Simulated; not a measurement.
**Structure relaxation of SiRu**

Level of theory: DFT r2SCAN, scalar-relativistic, plane waves, PAW. Cutoff 500 eV, Γ-centred k mesh, Gaussian smearing, no spin polarisation in the final step.

A relaxed cell is given with its space group left out.

```yaml
crystal:
  lattice:
    - [2.91381, 0.00000, 0.00000]
    - [0.00000, 2.91381, 0.00000]
    - [0.00000, 0.00000, 2.91381]
  atoms:
    - { symbol: Si, position: [0.50000, 0.50000, 0.50000] }
    - { symbol: Ru, position: [0.00000, 0.00000, 0.00000] }
```

Energies over the elements count from the elements' standard structures at the same level, with no empirical corrections.

(1) What space group does it have?

(2) How far does it lie from the elements in energy?

(3) Is it a metal?

## Answers

(1) Pm-3m (No. 221). Conventional cell: a = 2.914 Å. Si is coordinated by 8 Ru at 2.52 Å and 6 Si at 2.91 Å; around Ru lie 8 Si at 2.52 Å and 6 Ru at 2.91 Å.

(2) -0.65 eV/atom.

(3) Yes, bands cross the Fermi level on the 18×18×18 mesh.

The final run used a 18×18×18 mesh on its 2-atom cell and 0.10 eV smearing. The k mesh leaves about 4 meV/atom of noise in metals.

Cost: 2 runs of about 0.66 core-minutes in all, on Arm Neoverse V2 (shared hosts).